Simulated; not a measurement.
# Mo2N (R-3m): notebook, part 2 of 2

Earlier steps stand in the parts before.

## Step 4: Single point, LDA, 11.51 Å³/atom (volume scaled by 0.96)

The input, input.yaml:

```yaml
crystal:
  lattice:
    - [1.4213087798, 0.8205930066, 4.934491893]
    - [-1.4213087798, 0.8205930066, 4.934491893]
    - [0.0, -1.6411860133, 4.934491893]
  atoms:
    - { symbol: Mo, position: [0.75710852, 0.75710852, 0.75710852] }
    - { symbol: Mo, position: [0.24289148, 0.24289148, 0.24289148] }
    - { symbol: "N", position: [0.0, 0.0, 0.0] }
hamiltonian:
  xc: lda
  pseudopotentials: { kind: paw }
kpoints:
  mp_grid: { grid: [11, 11, 11] }
scf:
  occupations: { method: fermi_dirac, width: 0.05 }
output:
  forces: true
  stress: true
  eigenvalues: true
  write_density: true
  write_potential: true
  elf: true
  volumetric_format: npy
```

Command:

```
dft run input.yaml --threads 2 --pin off --max-ram 5632MiB --backend cpu --events-out ev --progress --plain --runs-dir out
```

Wall time 14 s (2 threads of Intel Xeon at 2.50GHz (Skylake/Cascade Lake), shared host); peak memory 0.39 GiB.

The run converged. Its results:

| Item | Value |
| --- | --- |
| Free energy | -10060.8278 eV |
| Pressure | 1.0 GPa |
| Largest force | 0.169 eV/Å |
| Band gap on the k mesh | none (metal or under the smearing width) |

Caveat: the pressure holds a Pulay correction of +0.3 GPa for the finite cutoff; the PAW data sets come from PBE, with cores solved anew for the run's functional, which leaves a small shift of forces and pressure.

## Step 5: Single point, LDA, 11.75 Å³/atom (volume scaled by 0.98)

Edit input.yaml of step 4 so:

```diff
@@ -2,5 +2,5 @@
   lattice:
-    - [1.4213087798, 0.8205930066, 4.934491893]
-    - [-1.4213087798, 0.8205930066, 4.934491893]
-    - [0.0, -1.6411860133, 4.934491893]
+    - [1.4311112191, 0.8262524475, 4.968523947]
+    - [-1.4311112191, 0.8262524475, 4.968523947]
+    - [0.0, -1.6525048952, 4.968523947]
   atoms:
@@ -20,5 +20 @@
   eigenvalues: true
-  write_density: true
-  write_potential: true
-  elf: true
-  volumetric_format: npy
```

Command:

```
dft run input.yaml --threads 2 --pin off --max-ram 5632MiB --backend cpu --events-out ev --progress --plain --runs-dir out
```

Run time: 13 s. Hardware: 2 threads of Intel Xeon at 2.50GHz (Skylake/Cascade Lake), shared host; peak memory 0.39 GiB.

Results (log left out):

- Free energy: -10060.8160 eV
- Pressure: -6.1 GPa
- Largest force: 0.277 eV/Å
- Band gap on the k mesh: none (metal or under the smearing width)

Caveat: the pressure holds a Pulay correction of +0.3 GPa for the finite cutoff; the PAW data sets come from PBE, with cores solved anew for the run's functional, which leaves a small shift of forces and pressure.

## Step 6: Single point, LDA, 11.99 Å³/atom

Edit input.yaml of step 5 so:

```diff
@@ -2,5 +2,5 @@
   lattice:
-    - [1.4311112191, 0.8262524475, 4.968523947]
-    - [-1.4311112191, 0.8262524475, 4.968523947]
-    - [0.0, -1.6525048952, 4.968523947]
+    - [1.4407811828, 0.8318354037, 5.0020960731]
+    - [-1.4407811828, 0.8318354037, 5.0020960731]
+    - [0.0, -1.6636708075, 5.0020960731]
   atoms:
```

Potentials or basis: built-in PAW.

Command:

```
dft run input.yaml --threads 2 --pin off --max-ram 5632MiB --backend cpu --events-out ev --progress --plain --runs-dir out
```

It took 12 s on 2 threads of Intel Xeon at 2.50GHz (Skylake/Cascade Lake), shared host; peak memory 0.39 GiB.

Results (log left out):

```
Free energy            : -10060.7741 eV
Pressure               : -12.4 GPa
Largest force          : 0.375 eV/Å
Band gap on the k mesh : none (metal or under the smearing width)
```

Caveat: the pressure holds a Pulay correction of +0.3 GPa for the finite cutoff; the PAW data sets come from PBE, with cores solved anew for the run's functional, which leaves a small shift of forces and pressure.

## Step 7: Single point, LDA, 12.23 Å³/atom (volume scaled by 1.02)

Edit input.yaml of step 6 so:

```diff
@@ -2,5 +2,5 @@
   lattice:
-    - [1.4407811828, 0.8318354037, 5.0020960731]
-    - [-1.4407811828, 0.8318354037, 5.0020960731]
-    - [0.0, -1.6636708075, 5.0020960731]
+    - [1.4503230581, 0.837344408, 5.0352235026]
+    - [-1.4503230581, 0.837344408, 5.0352235026]
+    - [0.0, -1.6746888161, 5.0352235026]
   atoms:
```

Command:

```
dft run input.yaml --threads 2 --pin off --max-ram 5632MiB --backend cpu --events-out ev --progress --plain --runs-dir out
```

Wall time 10 s (2 threads of Intel Xeon at 2.50GHz (Skylake/Cascade Lake), shared host); peak memory 0.39 GiB.

The run converged. Its results:

| Property | Result |
| --- | --- |
| Free energy | -10060.7054 eV |
| Pressure | -18.1 GPa |
| Largest force | 0.464 eV/Å |
| Band gap on the k mesh | none (metal or under the smearing width) |

Caveat: the pressure holds a Pulay correction of +0.3 GPa for the finite cutoff; the PAW data sets come from PBE, with cores solved anew for the run's functional, which leaves a small shift of forces and pressure.

## Step 8: Single point, LDA, 12.47 Å³/atom (volume scaled by 1.04)

Edit input.yaml of step 7 so:

```diff
@@ -2,5 +2,5 @@
   lattice:
-    - [1.4503230581, 0.837344408, 5.0352235026]
-    - [-1.4503230581, 0.837344408, 5.0352235026]
-    - [0.0, -1.6746888161, 5.0352235026]
+    - [1.4597410042, 0.8427818617, 5.0679206753]
+    - [-1.4597410042, 0.8427818617, 5.0679206753]
+    - [0.0, -1.6855637235, 5.0679206753]
   atoms:
```

Command:

```
dft run input.yaml --threads 2 --pin off --max-ram 5632MiB --backend cpu --events-out ev --progress --plain --runs-dir out
```

Run time: 7.3 s. Hardware: 2 threads of Intel Xeon at 2.50GHz (Skylake/Cascade Lake), shared host; peak memory 0.39 GiB.

It converged, with:

```yaml
Free_energy: -10060.6126 eV
Pressure: -23.1 GPa
Largest_force: 0.545 eV/Å
Band_gap_on_the_k_mesh: none (metal or under the smearing width)
```

Caveat: the pressure holds a Pulay correction of +0.3 GPa for the finite cutoff; the PAW data sets come from PBE, with cores solved anew for the run's functional, which leaves a small shift of forces and pressure.

## Step 9: Single point, LDA, 12.71 Å³/atom (volume scaled by 1.06)

Edit input.yaml of step 8 so:

```diff
@@ -2,5 +2,5 @@
   lattice:
-    - [1.4597410042, 0.8427818617, 5.0679206753]
-    - [-1.4597410042, 0.8427818617, 5.0679206753]
-    - [0.0, -1.6855637235, 5.0679206753]
+    - [1.4690389683, 0.8481500438, 5.1002012951]
+    - [-1.4690389683, 0.8481500438, 5.1002012951]
+    - [0.0, -1.6963000876, 5.1002012951]
   atoms:
@@ -20 +20,5 @@
   eigenvalues: true
+  write_density: true
+  write_potential: true
+  elf: true
+  volumetric_format: npy
```

Potentials or basis: built-in PAW.

Command:

```
dft run input.yaml --threads 2 --pin off --max-ram 5632MiB --backend cpu --events-out ev --progress --plain --runs-dir out
```

Wall time 11 s (2 threads of Intel Xeon at 2.50GHz (Skylake/Cascade Lake), shared host); peak memory 0.4 GiB.

Results (log left out):

| Quantity | Value |
| --- | --- |
| Free energy | -10060.4985 eV |
| Pressure | -27.6 GPa |
| Largest force | 0.618 eV/Å |
| Band gap on the k mesh | none (metal or under the smearing width) |

Caveat: the pressure holds a Pulay correction of +0.3 GPa for the finite cutoff; the PAW data sets come from PBE, with cores solved anew for the run's functional, which leaves a small shift of forces and pressure.

## Step 10: Equation of state, LDA

No new run: the results of the series are fitted here.

What came out:

```
Equilibrium volume                        : 11.54 Å³/atom
Bulk modulus at fixed shape and positions : 355 GPa
Pressure derivative of the bulk modulus   : 4.4
```

Energy against volume, from the lowest point:
| volume (Å³/atom) | energy (meV/atom) |
| --- | --- |
| 11.271 | 7.25 |
| 11.510 | 0.00 |
| 11.750 | 3.95 |
| 11.990 | 17.92 |
| 12.230 | 40.82 |
| 12.470 | 71.74 |
| 12.709 | 109.78 |

Caveat: the cell was scaled at fixed shape and fractional positions, which overstates the stiffness of a crystal with free parameters, most of all of layers and chains.

## Step 11: Band structure, r2SCAN

The input, input.yaml:

```yaml
crystal:
  lattice:
    - [1.4407811828, 0.8318354037, 5.0020960731]
    - [-1.4407811828, 0.8318354037, 5.0020960731]
    - [0.0, -1.6636708075, 5.0020960731]
  atoms:
    - { symbol: Mo, position: [0.75710852, 0.75710852, 0.75710852] }
    - { symbol: Mo, position: [0.24289148, 0.24289148, 0.24289148] }
    - { symbol: "N", position: [0.0, 0.0, 0.0] }
hamiltonian:
  xc: r2scan
  pseudopotentials: { kind: paw }
kpoints:
  mp_grid: { grid: [11, 11, 11] }
  band_path:
    path:
      - [[0.0, 0.0, 0.0], [0.5, 0.0, 0.0], [0.5, 0.1851032094, -0.1851032094]]
      - [[0.8148967906, 0.5, 0.1851032094], [0.5, 0.5, 0.5], [0.0, 0.0, 0.0], [0.3425516047, 0.0, -0.3425516047]]
      - [[0.6574483953, 0.3425516047, 0.0], [0.5, 0.5, 0.0], [0.6574483953, 0.6574483953, 0.1851032094], [0.5, 0.5, 0.5]]
      - [[0.5, 0.0, 0.0], [0.8148967906, 0.3425516047, 0.3425516047]]
    npoints: 14
scf:
  occupations: { method: fermi_dirac, width: 0.05 }
  n_extra_bands: 7
output:
  forces: true
  stress: true
  eigenvalues: true
  fatbands: false
  write_density: true
  write_potential: true
  elf: true
  volumetric_format: npy
```

Command:

```
dft run input.yaml --threads 2 --pin off --max-ram 5632MiB --backend cpu --events-out ev --progress --plain --runs-dir out
```

Run time: 34 s. Hardware: 2 threads of Intel Xeon at 2.50GHz (Skylake/Cascade Lake), shared host; peak memory 0.53 GiB.

It converged, with:

```
Free energy            : -10320.9272 eV
Pressure               : -1.0 GPa
Largest force          : 0.014 eV/Å
Band gap on the k mesh : none (metal or under the smearing width)
```

Forces in eV/Å, atoms in the order of the input:
```
Mo   0.000  0.000  0.014
Mo   0.000  0.000 -0.014
N    0.000  0.000  0.000
```

Stress tensor (GPa, compression positive):
```
-0.62  0.00  0.00
 0.00 -0.62  0.00
 0.00  0.00 -1.65
```

Levels at the corners of the path, in eV from the Fermi level:
```tsv
point	band 12	band 13	band 14	band 15	band 16	band 17	band 18	band 19	band 20	band 21
Γ	-5.30	-4.36	-1.86	-1.51	-1.51	-0.53	0.62	0.62	0.97	0.97
L	-5.45	-4.36	-3.22	-1.37	-1.20	-0.38	2.86	3.02	3.08	3.66
B1	-6.59	-3.27	-2.85	-2.32	-0.50	0.45	2.17	2.19	2.79	3.40
B	-6.59	-3.27	-2.85	-2.32	-0.50	0.45	2.17	2.19	2.79	3.40
Z	-5.08	-4.32	-2.22	-1.47	-1.47	-0.43	-0.43	0.25	1.30	1.30
Γ	-5.30	-4.36	-1.86	-1.51	-1.51	-0.53	0.62	0.62	0.97	0.97
X	-6.59	-3.37	-2.70	-2.41	-0.56	0.46	2.15	2.17	2.89	3.43
Q	-6.59	-3.37	-2.70	-2.41	-0.56	0.46	2.15	2.17	2.89	3.43
F	-5.80	-5.04	-2.96	-1.01	0.12	1.63	2.28	2.98	3.35	3.69
P1	-5.72	-4.89	-2.87	-1.35	-0.18	0.89	2.64	3.12	3.20	3.36
Z	-5.08	-4.32	-2.22	-1.47	-1.47	-0.43	-0.43	0.25	1.30	1.30
L	-5.45	-4.36	-3.22	-1.37	-1.20	-0.38	2.86	3.02	3.08	3.66
P	-5.72	-4.89	-2.87	-1.35	-0.18	0.89	2.64	3.12	3.20	3.36
```

Caveat: the PAW data sets come from PBE, with cores solved anew for the run's functional, which leaves a small shift of forces and pressure.

## Step 12: Overview

| task | level | cutoff (eV) | points for each segment of the path | gap on the mesh (eV) | pressure (GPa) | largest force (eV/Å) |
| --- | --- | --- | --- | --- | --- | --- |
| band structure | LDA | 420 | 14 | none | -12.4 | 0.37 |
| equation of state | LDA | 420 | - | - | - | - |
| band structure | r2SCAN | 500 | 14 | none | -1.0 | 0.01 |

Alike in all rows: potentials or basis built-in PAW; no spin polarisation; cell as given; k mesh 11 × 11 × 11; smearing fermi-dirac 0.05 eV.

Caveats: the PAW data sets come from PBE, with cores solved anew for the run's functional, which leaves a small shift of forces and pressure (some runs); the cell was scaled at fixed shape and fractional positions, which overstates the stiffness of a crystal with free parameters, most of all of layers and chains (some runs).

Absolute energies hang on the potentials; compare differences alone.
